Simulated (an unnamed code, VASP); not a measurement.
# InAs: VASP beside the unnamed code, part 2 of 2

Wanted: the spread between two codes on one cell, functional and k mesh. The cell is taken from a series of runs on this material, whose earlier steps may have relaxed, scaled, displaced or heated it; both programs get it as it stands.

VASP 6.6.1 and the unnamed code.

So far: Set-up; the unnamed code: zone-centre phonons, LDA.

### 3. VASP: zone-centre phonons, LDA

Level of this step: LDA; plane waves and PAW (As, In_d) (VASP).

The same cell, functional (in two slightly different forms), mesh and smearing now go to VASP, with its own data sets.

Lines of VASP's logs that name or quote its potential files are left out.

The input, INCAR:

```
SYSTEM = InAs
PREC = Accurate
ENCUT = 500
EDIFF = 1E-08
NELM = 120
ISMEAR = 1
SIGMA = 0.2
LREAL = .FALSE.
ALGO = Normal
GGA = PW92
NBANDS = 15
LORBIT = 11
LWAVE = .FALSE.
LCHARG = .FALSE.
ISIF = 2
IBRION = 8
LASPH = .TRUE.
GGA_COMPAT = .FALSE.
KPAR = 2
```

The input, POSCAR:

```
InAs
1.0
    0.0000000000      2.9812325646      3.1032990095
    2.9812325646      0.0000000000      3.1032990095
    2.9812325646      2.9812325646      0.0000000000
As In
1 1
Direct
    0.7500000000      0.7500000000      0.7500000000
    0.0000000000      0.0000000000      0.0000000000
```

The input, KPOINTS:

```
Automatic mesh
0
Gamma
12 12 12
0 0 0
```

Potentials, in the order of the species: As and In_d (LDA family, release 64).

Launch:

```
$ mpirun -np 2 vasp_std
```

Numbers of over 12 decimals in the logs are rounded to 6 here.

The log of the run:

```text
[banner, memory and clock lines left out]
running    2 mpi-ranks, on    1 nodes
 distrk:  each k-point on    1 cores,    2 groups
 distr:  one band on    1 cores,    1 groups

 POSCAR found type information on POSCAR AsIn
 POSCAR found :  2 types and       2 ions
|                                                                             |
|               ----> ADVICE to this user running VASP <----                  |
|                                                                             |
|     You enforced a specific xc type in the INCAR file but a different       |
|     [... a line on the potential file left out ...]
|     I HOPE YOU KNOW WHAT YOU ARE DOING!                                     |
|                                                                             |

 LDA part: xc-table for (Slater(with rela. corr.)+PW92), standard interpolation
 POSCAR, INCAR and KPOINTS ok, starting setup
 FFT: planning ... GRIDC
 FFT: planning ... GRID_SOFT
 FFT: planning ... GRID
 WAVECAR not read
 entering main loop
       N       E                     dE             d eps       ncg     rms          rms(c)
DAV:   1     0.111910831938E+03    0.11191E+03   -0.81865E+03  4918   0.126E+03
DAV:   2    -0.158987082154E+01   -0.11350E+03   -0.10923E+03  5268   0.301E+02
DAV:   3    -0.912501000643E+01   -0.75351E+01   -0.74943E+01  6339   0.791E+01
DAV:   4    -0.932125881826E+01   -0.19625E+00   -0.19619E+00  5941   0.143E+01
DAV:   5    -0.933064863017E+01   -0.93898E-02   -0.93897E-02  7522   0.267E+00    0.468E+00
DAV:   6    -0.905762440868E+01    0.27302E+00   -0.38465E-01  7756   0.110E+01    0.258E+00
DAV:   7    -0.901920692664E+01    0.38417E-01   -0.11028E-01  6841   0.307E+00    0.685E-01
DAV:   8    -0.901582145234E+01    0.33855E-02   -0.11631E-02  6460   0.132E+00    0.219E-01
DAV:   9    -0.901571160557E+01    0.10985E-03   -0.76229E-04  6375   0.253E-01    0.138E-01
DAV:  10    -0.901573402817E+01   -0.22423E-04   -0.11444E-04  7581   0.182E-01    0.698E-02
DAV:  11    -0.901573788508E+01   -0.38569E-05   -0.34537E-05  7504   0.113E-01    0.483E-02
DAV:  12    -0.901573545480E+01    0.24303E-05   -0.50575E-06  7438   0.306E-02    0.690E-03
DAV:  13    -0.901573550174E+01   -0.46941E-07   -0.68326E-07  6052   0.487E-03    0.148E-03
DAV:  14    -0.901573549807E+01    0.36725E-08   -0.23545E-08  6367   0.229E-03
   1 F= -.90157355E+01 E0= -.90158786E+01  d E =0.429220E-03
 Linear response reoptimize wavefunctions to high precision
DAV:   1    -0.901573549837E+01   -0.30559E-09   -0.32180E-09  5061   0.994E-04
DAV:   2    -0.901573549845E+01   -0.83674E-10   -0.87283E-10  3558   0.239E-04
 Linear response DOF=           4
 Linear response progress:
  Degree of freedom:   1/  4
       N       E                     dE             d eps       ncg     rms          rms(c)
RMM:   1    -0.474753719798E-01   -0.47475E-01    0.64142E-02 30128   0.153E+00
RMM:   2    -0.452846600554E-01    0.21907E-02    0.16404E-03 22372   0.575E-01    0.107E-01
RMM:   3    -0.459607030856E-01   -0.67604E-03   -0.19340E-03 26376   0.243E-01    0.459E-02
RMM:   4    -0.461188200465E-01   -0.15812E-03   -0.15139E-04 26834   0.813E-02    0.106E-02
RMM:   5    -0.461490998608E-01   -0.30280E-04   -0.17500E-05 27733   0.306E-02    0.469E-03
RMM:   6    -0.461340770209E-01    0.15023E-04   -0.17465E-06 27015   0.802E-03    0.155E-03
RMM:   7    -0.461320155059E-01    0.20615E-05   -0.17678E-07 29713   0.261E-03    0.104E-03
RMM:   8    -0.461322986812E-01   -0.28318E-06   -0.56585E-08 28035   0.107E-03    0.608E-04
RMM:   9    -0.461329239769E-01   -0.62530E-06   -0.25348E-08 26882   0.378E-04    0.852E-05
RMM:  10    -0.461330244123E-01   -0.10044E-06    0.43702E-08 29784   0.154E-04    0.762E-05
RMM:  11    -0.461330108817E-01    0.13531E-07   -0.78584E-08 30471   0.608E-05    0.209E-05
RMM:  12    -0.461330243366E-01   -0.13455E-07    0.15322E-08 28780   0.242E-05    0.492E-06
RMM:  13    -0.461330229430E-01    0.13936E-08   -0.24545E-08 29683   0.119E-05    0.189E-06
 first order change of Fermi-energy   0.77685E-04
 force on displaced ion       1 direction 1 :  -7.464  -0.000  -0.000
 Linear response progress:
  Degree of freedom:   2/  4
       N       E                     dE             d eps       ncg     rms          rms(c)
RMM:   1    -0.478805109732E-01   -0.47881E-01    0.64242E-02 17414   0.159E+00
RMM:   2    -0.453834844316E-01    0.24970E-02    0.17710E-03 13250   0.585E-01    0.112E-01
RMM:   3    -0.461189690520E-01   -0.73548E-03   -0.20286E-03 15376   0.250E-01    0.477E-02
RMM:   4    -0.462932515653E-01   -0.17428E-03   -0.16537E-04 15687   0.858E-02    0.109E-02
RMM:   5    -0.463205985988E-01   -0.27347E-04   -0.17432E-05 16339   0.312E-02    0.525E-03
RMM:   6    -0.463033015558E-01    0.17297E-04   -0.20961E-06 15747   0.861E-03    0.162E-03
RMM:   7    -0.463022232975E-01    0.10783E-05   -0.22566E-07 17001   0.280E-03    0.115E-03
RMM:   8    -0.463025371796E-01   -0.31388E-06   -0.63639E-08 16655   0.118E-03    0.710E-04
RMM:   9    -0.463031794593E-01   -0.64228E-06    0.81331E-09 15948   0.424E-04    0.768E-05
RMM:  10    -0.463032216033E-01   -0.42144E-07    0.95084E-08 17005   0.173E-04    0.652E-05
RMM:  11    -0.463032224906E-01   -0.88736E-09   -0.69817E-08 17965   0.689E-05    0.176E-05
 first order change of Fermi-energy   0.99842E-03
 force on displaced ion       1 direction 3 :   0.000   0.000  -7.604
 Linear response progress:
  Degree of freedom:   3/  4
       N       E                     dE             d eps       ncg     rms          rms(c)
RMM:   1    -0.235354518864E+00   -0.23535E+00   -0.87947E-02 19304   0.495E+00
RMM:   2    -0.237870252030E+00   -0.25157E-02   -0.13500E-02 24274   0.105E+00    0.781E-02
RMM:   3    -0.237825155957E+00    0.45096E-04   -0.15797E-03 26385   0.324E-01    0.378E-02
RMM:   4    -0.237631946749E+00    0.19321E-03   -0.13869E-04 26872   0.105E-01    0.201E-02
RMM:   5    -0.237584340661E+00    0.47606E-04   -0.22775E-05 28304   0.392E-02    0.794E-03
RMM:   6    -0.237582038980E+00    0.23017E-05   -0.30168E-06 27943   0.129E-02    0.185E-03
RMM:   7    -0.237591615309E+00   -0.95763E-05   -0.17989E-07 28766   0.387E-03    0.730E-04
RMM:   8    -0.237591353313E+00    0.26200E-06    0.12046E-07 28428   0.163E-03    0.451E-04
RMM:   9    -0.237590976304E+00    0.37701E-06   -0.55393E-08 28902   0.697E-04    0.107E-04
RMM:  10    -0.237590589614E+00    0.38669E-06    0.11988E-07 28794   0.296E-04    0.431E-05
RMM:  11    -0.237590426730E+00    0.16288E-06    0.16735E-08 30232   0.143E-04    0.905E-06
RMM:  12    -0.237590458030E+00   -0.31300E-07    0.11457E-07 29077   0.774E-05    0.730E-06
RMM:  13    -0.237590503412E+00   -0.45381E-07    0.48042E-08 31143   0.447E-05    0.732E-06
RMM:  14    -0.237590503822E+00   -0.41061E-09    0.17381E-10 31981   0.284E-05    0.255E-05
 first order change of Fermi-energy  -0.29206E-04
 force on displaced ion       2 direction 1 :  -7.468   0.000  -0.000
 Linear response progress:
  Degree of freedom:   4/  4
       N       E                     dE             d eps       ncg     rms          rms(c)
RMM:   1    -0.235746864920E+00   -0.23575E+00   -0.95287E-02 11367   0.487E+00
RMM:   2    -0.238124276570E+00   -0.23774E-02   -0.13010E-02 14240   0.103E+00    0.797E-02
RMM:   3    -0.238094426431E+00    0.29850E-04   -0.15058E-03 15450   0.318E-01    0.401E-02
RMM:   4    -0.237912274637E+00    0.18215E-03   -0.14115E-04 15856   0.105E-01    0.203E-02
RMM:   5    -0.237875050870E+00    0.37224E-04   -0.23767E-05 16587   0.392E-02    0.785E-03
RMM:   6    -0.237878490583E+00   -0.34397E-05   -0.28470E-06 16472   0.127E-02    0.207E-03
RMM:   7    -0.237888553222E+00   -0.10063E-04   -0.43194E-07 16863   0.376E-03    0.723E-04
RMM:   8    -0.237887839190E+00    0.71403E-06   -0.30439E-08 16632   0.159E-03    0.415E-04
RMM:   9    -0.237887221933E+00    0.61726E-06   -0.35743E-08 16714   0.666E-04    0.775E-05
RMM:  10    -0.237886956791E+00    0.26514E-06    0.22049E-07 17182   0.279E-04    0.311E-05
RMM:  11    -0.237886850920E+00    0.10587E-06    0.21636E-07 17556   0.131E-04    0.582E-06
RMM:  12    -0.237886890452E+00   -0.39531E-07    0.13233E-07 17155   0.699E-05    0.641E-06
RMM:  13    -0.237886889940E+00    0.51118E-09    0.66843E-08 18174   0.405E-05    0.308E-06
 first order change of Fermi-energy  -0.16015E-03
 force on displaced ion       2 direction 3 :   0.000   0.000  -7.612
 Linear response finished
```

OUTCAR, selected parts (step 3):

```text
ion  position               nearest neighbor table
   1  0.750  0.750  0.750-   2 2.62   2 2.62   2 2.62   2 2.62
   2  0.000  0.000  0.000-   1 2.62   1 2.62   1 2.62   1 2.62

  LATTYP: Found a body centered tetragonal cell.
 ALAT       =     4.2160995254
 C/A-ratio  =     1.4721184786

 Subroutine GETGRP returns: Found  8 space group operations
 (whereof  8 operations were pure point group operations)

The static configuration has the point symmetry D_2d.

 Found    163 irreducible k-points:

   k-points           NKPTS =    163   k-points in BZ     NKDIM =    163   number of bands    NBANDS=     15

   dimension x,y,z NGX =    32 NGY =   32 NGZ =   32
   dimension x,y,z NGXF=    64 NGYF=   64 NGZF=   64

   ENCUT  =  500.0 eV  36.75 Ry    6.06 a.u.   7.85  7.85  7.69*2*pi/ulx,y,z

   NELECT =      18.0000    total number of electrons

 k-points in reciprocal lattice and weights: Automatic mesh
   0.00000000  0.00000000  0.00000000       0.001
   0.08333333  0.00000000  0.00000000       0.005
   0.16666667  0.00000000  0.00000000       0.005
   0.25000000  0.00000000  0.00000000       0.005
   0.33333333  0.00000000  0.00000000       0.005
   0.41666667 -0.00000000  0.00000000       0.005
   0.50000000  0.00000000  0.00000000       0.002
   0.08333333  0.08333333  0.00000000       0.001
   0.16666667  0.08333333  0.00000000       0.005
[...]
-0.33333333  0.16666667  0.50000000       0.002
  -0.25000000  0.25000000  0.50000000       0.001

 average (electrostatic) potential at core
       1 -53.1028       2 -96.1035

  Total        0.0439048      0.0439048     -0.4986973      0.0000000      0.0000000     -0.0000000
  in kB        1.2751961      1.2751961    -14.4844599      0.0000000      0.0000000     -0.0000000
  external PRESSURE =      -3.9780226 kB  Pullay stress =       0.0000000 kB

  energy-cutoff  :      500.00
  volume of cell :       55.16
      direct lattice vectors                 reciprocal lattice vectors
     0.000000000  2.981232565  3.103299010    -0.167715866  0.167715866  0.161118860
     2.981232565  0.000000000  3.103299010     0.167715866 -0.167715866  0.161118860
     2.981232565  2.981232565  0.000000000     0.167715866  0.167715866 -0.161118860

 POSITION                                       TOTAL-FORCE (eV/Angst)
 -----------------------------------------------------------------------------------
      4.47185      4.47185      4.65495         0.000000      0.000000      0.000000
      0.00000      0.00000      0.00000        -0.000000     -0.000000     -0.000000
 -----------------------------------------------------------------------------------
    total drift:                                0.000000      0.000000     -0.000000

 Eigenvectors and eigenvalues of the dynamical matrix
 ----------------------------------------------------

   1 f  =    6.403629 THz    40.235188 2PiTHz  213.602071 cm-1    26.483270 meV
             X         Y         Z           dx          dy          dz
      4.471849  4.471849  4.654949     0.000000    0.000000    0.777755
      0.000000  0.000000  0.000000     0.000000    0.000000   -0.628568

   2 f  =    6.343983 THz    39.860422 2PiTHz  211.612502 cm-1    26.236595 meV
             X         Y         Z           dx          dy          dz
      4.471849  4.471849  4.654949    -0.777825   -0.000000    0.000000
      0.000000  0.000000  0.000000     0.628481   -0.000000    0.000000

   3 f  =    6.343983 THz    39.860422 2PiTHz  211.612502 cm-1    26.236595 meV
             X         Y         Z           dx          dy          dz
      4.471849  4.471849  4.654949     0.000000   -0.777825    0.000000
      0.000000  0.000000  0.000000     0.000000    0.628481    0.000000

   4 f/i=    0.000817 THz     0.005135 2PiTHz    0.027259 cm-1     0.003380 meV
             X         Y         Z           dx          dy          dz
      4.471849  4.471849  4.654949    -0.528306   -0.340413    0.000000
      0.000000  0.000000  0.000000    -0.653846   -0.421304    0.000000

   5 f/i=    0.000817 THz     0.005135 2PiTHz    0.027259 cm-1     0.003380 meV
             X         Y         Z           dx          dy          dz
      4.471849  4.471849  4.654949     0.340413   -0.528306    0.000000
      0.000000  0.000000  0.000000     0.421304   -0.653846    0.000000

   6 f/i=    0.001537 THz     0.009660 2PiTHz    0.051283 cm-1     0.006358 meV
             X         Y         Z           dx          dy          dz
      4.471849  4.471849  4.654949     0.000000    0.000000   -0.628568
      0.000000  0.000000  0.000000     0.000000    0.000000   -0.777755

 ELASTIC MODULI CONTR FROM IONIC RELAXATION (kBar)
 Direction    XX          YY          ZZ          XY          YZ          ZX
 --------------------------------------------------------------------------------
 XX           0.0000      0.0000      0.0000      0.0000      0.0000      0.0000
 YY           0.0000      0.0000      0.0000      0.0000      0.0000      0.0000
 ZZ           0.0000      0.0000      0.0000      0.0000      0.0000      0.0000
 XY           0.0000      0.0000      0.0000   -220.5173      0.0000      0.0000
 YZ           0.0000      0.0000      0.0000      0.0000   -218.3628      0.0000
 ZX           0.0000      0.0000      0.0000      0.0000      0.0000   -195.6515
 --------------------------------------------------------------------------------
```

### 4. Differences

Known differences besides the potentials themselves: the data sets hold 28 valence electrons in the unnamed code (on its PAW soft_1 files) and 18 in VASP; the cutoff is 420 eV in the unnamed code and 500 eV in VASP; VASP's log shows a relativistic correction to its local exchange, the unnamed code's none. Total energies have different zeros and are not compared.

Both answers:

```
                  quantity  unnamed  VASP  difference
optical mode 1 to 2 (cm⁻¹)   210.8  211.6     -0.39 %
     optical mode 3 (cm⁻¹)   212.7  213.6     -0.44 %
```

Modes are paired by rising frequency, not by their patterns, so a pair may set unlike modes beside each other; they are those without the splitting of longitudinal modes.

### 5. Results

```json
{
 "r.m.s. difference of the optical zone-centre modes, each program's sorted by frequency (zone-centre phonons, LDA)": "0.87 cm⁻¹"
}
```

In words: The r.m.s. difference of the optical zone-centre modes, each program's sorted by frequency is 0.87 cm⁻¹ (zone-centre phonons, LDA). The data sets hold unlike numbers of valence electrons (28 in the unnamed code and 18 in VASP), so part of the differences may come from the potentials. How closely two codes agree says nothing of how well the functional describes the real material.

[Lines on the potential files, build, host, timing and source positions are cut from VASP's logs without a mark.]

[Logs are printed without paths, hosts, clocks, repeated set-up lines and the standing remarks that a program may print on its own settings, such as how far it seeks lower states.]

[Hosts, paths, dates, database ids (printed as entryN), source tags and the programs' standing remarks are cut or masked in the printed files.]

[VASP runs that did not converge can be left out without a line of their own.]
